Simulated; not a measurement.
# AlN: a prediction, then the measurements

Computed with an electronic-structure code, DFT PBE, scalar-relativistic, plane waves, PAW.

Plane waves to 420 eV, a k mesh through Γ of 9×9×6 on the computed 4-atom cell and Gaussian smearing (0.02 eV); no spin polarisation.

Relaxed structure, symmetry kept:

```cif
data_structure
_symmetry_space_group_name_H-M 'P6_3mc'
_symmetry_Int_Tables_number 186
_cell_length_a 3.1302
_cell_length_b 3.1302
_cell_length_c 5.0180
_cell_angle_alpha 90.000
_cell_angle_beta 90.000
_cell_angle_gamma 120.000
_cell_volume 42.58
loop_
_atom_site_label
_atom_site_type_symbol
_atom_site_symmetry_multiplicity
_atom_site_Wyckoff_symbol
_atom_site_fract_x
_atom_site_fract_y
_atom_site_fract_z
_atom_site_occupancy
Al1 Al 2 b 0.33333 0.66667 0.99923 1
N1 N 2 b 0.33333 0.66667 0.38077 1
```

| Quantity | Value |
| --- | --- |
| Space group | P6_3mc (No. 186) |
| Volume per atom | 10.65 Å³ |
| Formation energy from the elements' standard states (uncorrected) | -1.368 eV/atom |
| Kohn–Sham band gap | 4.03 eV, direct at Γ |
| Löwdin character of the top 1 eV of the valence band | N 2p 90 %, Al 3p 7 % |
| Löwdin character of the lowest 1 eV of the conduction band | N 2s 37 %, Al 3s 26 %, Al 3p 24 %, N 2p 9 %, unprojected 4 % |
| Electron masses at the edge by Cartesian direction of the standard setting (m_e; degenerate bands sorted by energy; no spin-orbit coupling) | x: 0.30; y: 0.30; z: 0.28 |
| Hole masses at the edge by Cartesian direction of the standard setting (m_e; degenerate bands sorted by energy; no spin-orbit coupling) | x: 4.6; y: 4.6; z: 0.24 |
| Bulk modulus | 192 GPa |
| Its pressure derivative | 3.9 |
| Electronic dielectric constant xx, yy, zz of the standard setting (independent particles) | 4.6, 4.6, 4.8 |
| Bader charges (e) | Al (2 in the cell) 2.43, N (2 in the cell) -2.43 |

An odd mesh misses points on the zone edge, so a gap read on it can be too wide.

**Experimental background.**

A printed reference work, monograph reports, for a bulk crystal of AlN: lattice constant a 3.11197 ± 0.00002 Å; high-frequency dielectric constant 4.16.

“Self-assembly of well-separated AlN nanowires directly on sputtered metallic TiN films”, 2019, arxiv:1910.07391 quotes, for a bulk crystal of AlN: lattice constant c 4.9808 Å.

“Structural and optical properties of self-assembled AlN nanowires grown on SiO2/Si substrates by molecular beam epitaxy”, 2024, arxiv:2402.00216 quotes, for a bulk crystal of AlN at 0 K: band gap 6.0343 eV (an exciton energy, a little under the gap).

Against the measured lattice constant a of AlN, 3.11197 Å (a printed reference work, monograph), the calculated 3.130 Å is off by +0.6 %. A measured lattice constant c of AlN is 4.9808 Å (quoted in the paper above); the calculated 5.018 Å misses it by +0.7 %. The calculation is for 0 K without zero-point motion. Against the measured band gap of AlN, 6.0343 eV (an exciton energy, a little under the gap; 0 K; quoted in the paper above), the calculated 4.03 eV is off by -2.00 eV. 2 values of this kind are on record (6.034 to 6.0343 eV); this one was drawn at random. Kohn–Sham gaps of semilocal functionals fall short of measured ones as a rule. A measured high-frequency dielectric constant of AlN is 4.16 (a printed reference work, monograph); the calculated 4.69 misses it by +12.7 %. Local fields are left out.

Run times: 11 of the runs behind this took 1.9 to 55 s of wall time each (median 8.1 s), on one thread of Arm Neoverse V2 (where recorded). For example: PBE fixed-volume relaxation (4 runs), 8 to 13 s each; PBE cell relaxation, 22 s; PBE single point, 46 s. Launch command of the longest: `dft run input.yaml --threads 1 --pin off --max-ram 2560MiB --backend cpu --events-out ev --progress --plain --runs-dir out`. This isn't a like-for-like benchmark. Some hosts were shared with other jobs. The program was a development build.
